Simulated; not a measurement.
# Two inputs for WO3

This input was run with an electronic-structure code:

```yaml
crystal:
  lattice:
    - [7.718553, 0.0, 0.0]
    - [0.0, 7.718553, 0.0]
    - [0.0, 0.0, 3.88256]
  atoms:
    - { symbol: W, position: [0.739668, 0.239668, 0.030514] }
    - { symbol: W, position: [0.260332, 0.760332, 0.030514] }
    - { symbol: W, position: [0.239668, 0.260332, 0.969486] }
    - { symbol: W, position: [0.760332, 0.739668, 0.969486] }
    - { symbol: O, position: [0.747532, 0.247532, 0.506931] }
    - { symbol: O, position: [0.752468, 0.747532, 0.493069] }
    - { symbol: O, position: [0.252468, 0.752468, 0.506931] }
    - { symbol: O, position: [0.247532, 0.252468, 0.493069] }
    - { symbol: O, position: [0.503041, 0.750417, 0.000773] }
    - { symbol: O, position: [0.003041, 0.749583, 0.999227] }
    - { symbol: O, position: [0.750417, 0.496959, 0.999227] }
    - { symbol: O, position: [0.496959, 0.249583, 0.000773] }
    - { symbol: O, position: [0.249583, 0.503041, 0.999227] }
    - { symbol: O, position: [0.749583, 0.996959, 0.000773] }
    - { symbol: O, position: [0.250417, 0.003041, 0.000773] }
    - { symbol: O, position: [0.996959, 0.250417, 0.999227] }
kpoints:
  mp_grid: { grid: [2, 2, 4] }
scf:
  occupations: { method: fermi_dirac, width: 0.02 }
hamiltonian:
  xc: pbe
  pseudopotentials: { kind: paw }
output:
  forces: true
  stress: true
  populations: true
  efg: { quadrupole_moments_barn: { O: -0.02558 }, contact_densities: true }
```

It converged. Of its output the block on the nuclei alone is shown, without the SCF iterations, energies, forces and stress (one atom of each set):

```
--- PAW observables at the nuclei: V_zz in 10²¹ V/m², potentials from the cell's mean, atoms counted from 1 ---
  atom   1  W  V_zz =    +4.020376   η = 0.2238   by run symmetry: allowed
            electrostatic potential = -14798.557344 V   contact ρ = 8822115.796455 e/Å³
  atom   5  O  V_zz =    +3.656237   η = 0.0467   by run symmetry: allowed   C_q = -2.2615 MHz
            electrostatic potential = -622.428080 V   contact ρ = 2157.610238 e/Å³
  atom   9  O  V_zz =    +4.121680   η = 0.0547   by run symmetry: allowed   C_q = -2.5493 MHz
            electrostatic potential = -622.488946 V   contact ρ = 2157.350420 e/Å³
```

(1) Can these gradients be trusted, and how do they compare with a run on standard settings?

## Answers

(1) Not as converged values. Against the standard input the change is `kpoints.mp_grid.grid`: [3, 3, 6] → [2, 2, 4]. A site carries the number of its first atom; V_zz in 10²¹ V/m².

| site | atom | V_zz standard | η standard | V_zz here | η here |
| --- | --- | --- | --- | --- | --- |
| W | 1 | 3.88 | 0.24 | 4.02 | 0.22 |
| O5 | 5 | 3.68 | 0.04 | 3.66 | 0.05 |
| O9 | 9 | 4.22 | 0.06 | 4.12 | 0.05 |

The largest change of V_zz is on W, from 3.88 to 4.02. In per cent, |V_zz| changes by +4 on W, -2 to -1 on O (all sites that start above 0.5). SCF iterations: 7 and 8. In the changed run the k-mesh is coarser than the standard one, so its values aren't converged ones.

On the reference run: At this cell the PBE pressure is -6 GPa, so with PBE the cell would shrink if it were relaxed. The entry's cell may itself be off. The largest force is 1.1 eV/Å, so the atoms aren't at the calculated equilibrium and relaxing them would move these values. Without spin–orbit coupling the gradients at and beside W can be off by some per cent, at some sites by more.

Run times: of two timed runs behind this (inputs of 16 atoms), the shorter took 20 s of wall time and the longer 36 s, on one thread of Arm Neoverse V1. Launch command: `dft run input.yaml --threads 1 --pin off --max-ram 2560MiB --backend cpu --events-out ev --progress --plain --runs-dir out`. The hosts were shared, and the program was a development build.
